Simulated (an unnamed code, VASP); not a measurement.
## One calculation of RbCl, two programs

The input INCAR:

```
SYSTEM = RbCl
PREC = Accurate
ENCUT = 520
EDIFF = 1E-7
ISMEAR = 0
SIGMA = 0.02
LREAL = .False.
LASPH = .True.
NELM = 100
ALGO = Fast
ISIF = 2
LWAVE = .False.
LCHARG = .True.
GGA = PE
LELF = .True.
LVHAR = .True.
NBANDS = 15
```

File KPOINTS:

```
regular mesh
0
Gamma
  6 6 6
  0 0 0
```

File POSCAR:

```
RbCl
1.0
    3.9359705100      0.0000000000      0.0000000000
    0.0000000000      3.9359705100      0.0000000000
    0.0000000000      0.0000000000      3.9359705100
Rb Cl
1 1
Direct
    0.0000000000      0.0000000000      0.0000000000
    0.5000000000      0.5000000000      0.5000000000
```

Input for the unnamed code:

```yaml
crystal:
  lattice:
    - [3.93597051, 0.0, 0.0]
    - [0.0, 3.93597051, 0.0]
    - [0.0, 0.0, 3.93597051]
  atoms:
    - { symbol: Rb, position: [0.0, 0.0, 0.0] }
    - { symbol: Cl, position: [0.5, 0.5, 0.5] }
basis:
  ecutwfc: 420
kpoints:
  mp_grid: { grid: [6, 6, 6] }
hamiltonian:
  xc: pbe
scf:
  occupations: { method: gaussian, width: 0.02 }
output:
  forces: true
  stress: true
  eigenvalues: true
  populations: true
```

Alike in both runs: task single point; functional PBE; k mesh 6 × 6 × 6; occupations gaussian, width 0.02 eV; no spin polarisation.

|  | VASP | unnamed code |
| --- | --- | --- |
| version | VASP 6.6.1 | unnamed code |
| potentials or method | VASP PAW PBE potentials, release 64 (Rb_sv, Cl) | scalar-relativistic, plane waves, PAW |
| plane-wave cutoff (eV) | 520 | 420 |
| valence electrons in the cell | 16 | 16 |

|  | VASP | unnamed code | unnamed code less VASP |
| --- | --- | --- | --- |
| gap on the k mesh at the Fermi level (eV) | 4.97 | 4.97 | +0.002 |
| least direct gap on the mesh (eV) | 5.06 | 5.06 | +0.001 |
| pressure (GPa) | 0.9 | 0.9 | -0.01 |

A k mesh can miss the band edges.

Cost of the runs:

|  | unnamed code | VASP |
| --- | --- | --- |
| wall time | 1.4 s | not given |
| run on | 1 thread | 1 core |
| processor | Arm Neoverse V1 | Intel Xeon 6975P-C (Granite Rapids) |
| launch command | `dft run input.yaml --threads 1 --pin off --max-ram 2560MiB --backend cpu --events-out ev --progress --plain --runs-dir out` | `mpirun -np 1 vasp_std > vasp.out` |

Each time is that of a single run on a host shared with other jobs, which can slow it. A run may also have computed things that aren't shown. The unnamed code was a development build. These times show the scale of the cost.
